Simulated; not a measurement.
**What DFT gives for Bi2Pd**

```
Bi Pd
1.0
     6.42809    2.14438    0.00000
     6.42809   -2.14438    0.00000
     1.24510    0.00000   -5.57942
Bi Pd
4 2
Direct
  0.15600 0.15600 0.67900
  0.84400 0.84400 0.32100
  0.57600 0.57600 0.20400
  0.42400 0.42400 0.79600
  0.22600 0.22600 0.18000
  0.77400 0.77400 0.82000
```

The numbers come from plane-wave PAW DFT: r2SCAN, with U_eff = 1.92 eV on Pd d (atomic projectors), collinear spin, 500 eV, 5×5×3 Γ-centred k points, fermi-dirac occupations (width 0.1 eV). Nothing was relaxed.

The state carries no moments; the state need not be the lowest.

Which atom feels the largest force, and which way?

The largest is on Pd6 (and as large on other atoms): 0.35 eV/Å, components (0.01, 0.00, -0.35). It makes 172° with the line to a nearest neighbour, Bi2 at 2.80 Å, pointing away from it.

What happens at the Fermi level?

It is a metal, with about 2.8 states/eV a cell as the mean within 0.25 eV of the Fermi level, mostly Bi p (77 %) and Pd d (13 %).

Describe some of the short contacts.

Bi–Pd at 2.80 Å: least valence density 0.34 e/Å³ and ELF 0.32 there. Pd–Pd at 2.94 Å: least valence density 0.22 e/Å³ and ELF 0.17 there. Bi–Bi at 3.35 Å: least valence density 0.19 e/Å³ and ELF 0.42 there. Both are smooth PAW fields, read partly inside the augmentation spheres.

Which element gives electrons and which takes them?

Bader charges in e: Bi +0.19 to +0.37, Pd -0.56. In the mean Bi gives up most and Pd takes most.

What does the stress say?

The pressure is -0.2 GPa (compression positive), so with the atoms held at these fractions the cell is close to zero pressure. The principal stresses -0.7, -0.2, 0.4 GPa differ, so its shape would change too.

Origin: a database entry at a rescaled volume. Caveats: the input typed no starting moments; the k mesh is coarse if the cell is a metal.

The run behind this (6 atoms in its input) needed 2 min (wall time) on one thread (processor not recorded). The command was `dft run input.yaml --threads 1 --pin off --max-ram 2560MiB --backend cpu --events-out ev --progress --plain --runs-dir out`. The program was a development build.
